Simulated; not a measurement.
Sr₂H₃NO₆ — field gradients at the nuclei

The cell is a diffraction structure from the COD, ions relaxed with PBE at fixed cell.

Space group P-62m (No. 189); a = 6.6037, c = 3.5585 Å, γ = 120.00°.

| site | Wyckoff | site symmetry | x | y | z |
| --- | --- | --- | --- | --- | --- |
| Sr | 2c | -6.. | 0.6667 | 0.3333 | 0.0000 |
| H | 3g | m2m | 0.3077 | 0.3077 | 0.5000 |
| N | 1a | -62m | 0.0000 | 0.0000 | 0.0000 |
| O7 | 3f | m2m | 0.0000 | 0.1909 | 0.0000 |
| O10 | 3g | m2m | 0.4548 | 0.4548 | 0.5000 |

One atom of each set is listed.

Method: Kohn–Sham DFT, r2SCAN, plane waves and PAW, scalar-relativistic, 500 eV cutoff, Γ-centred 4×4×6 k-points, Fermi–Dirac smearing 0.02 eV.

C_Q = eQV_zz/h, which is 24.18 MHz for Q = 1 b and V_zz = 10²¹ V/m²; η = (V_xx − V_yy)/V_zz. ν_Q = 3|C_Q|/[2I(2I − 1)].

⁸⁷Sr: I = 9/2, Q = 305.0 mb; 2H: I = 1, Q = 2.858 mb; N-14: I = 1, Q = 20.44 mb; ¹⁷O: I = 5/2, Q = -25.58 mb. Q values from Pyykkö, Mol. Phys. 116, 1328 (2018).

```csv
site,atoms,first shell,C_Q (MHz),η,ν_Q (MHz)
Sr,2,9 O at 2.62–2.79 Å,-28.8,0.00,1.20
H,3,1 O at 0.97 Å,0.300,0.00,0.450
N,1,3 O at 1.26 Å,-0.296,0.00,0.444
O7,3,1 N at 1.26 Å; also 2 Sr at 2.79 Å,-13.6,0.82,2.04
O10,3,1 H at 0.97 Å; also 4 Sr at 2.62 Å,-8.38,0.01,1.26
```

An axis of threefold or higher order runs through Sr and N, so V_zz lies along it and η is zero. At H V_zz points along its bond to O (within 1°). At O10 V_zz points along its bond to H (within 1°).

The largest force is 0.6 eV/Å, so the atoms aren't at the calculated equilibrium and relaxing them would move these values. Without spin–orbit coupling (the program notes it for Sr) the gradients can shift by some per cent, and by up to a factor of two, as the program warns. The entry's hydrogen positions were far off; the other atoms hardly move on relaxation.

Run time: the run behind this (12 atoms in its input) took 38 s of wall time on one thread of Arm Neoverse V1. Launch command: `dft run input.yaml --threads 1 --pin off --max-ram 2560MiB --backend cpu --events-out ev --progress --plain --runs-dir out`. The host was shared, and the program was a development build.
